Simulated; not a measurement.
Runs of the program on Pt12CSO. The cell holds a slab with vacuum, 15 atoms: a = 5.538 Å, b = 5.538 Å, c = 25.370 Å, α = 90.00°, β = 90.00°, γ = 120.00°.

| potentials or basis | cutoff (eV) | gap on the mesh (eV) | largest force (eV/Å) | work function (eV) |
| --- | --- | --- | --- | --- |
| built-in PAW earlier set | 900 | none | 5.52 | 6.67 |
| built-in PAW earlier set | 930 | none | (a) | 6.67 |
| SPMS NC | 1034 | none | 5.63 | 6.68 |
| JTH PAW | 1380 | none | 5.42 | 6.68 |

Alike in all rows: task band structure; level PBE; no spin polarisation; cell COS (upright) over a top site of the (1 1 1) slab of Pt, cut from the database cell, not relaxed; k mesh 6 × 6 × 1; smearing fermi-dirac 0.05 eV.

**Question.** Fill in the values left out.

**Answer.** (a) 5.50.

A k mesh can miss the band edges, and the runs leave out spin-orbit coupling on Pt.

A gap of «none» marks a metal or a gap under the smearing width.

Not every run made on this cell is shown here.

Cost: 4 timed runs behind this (PBE band structure; inputs of 15 atoms) took 6.1 to 8.1 min of wall time each, on 4 threads of Arm Neoverse V2. The hosts were shared, and the program was a development build.
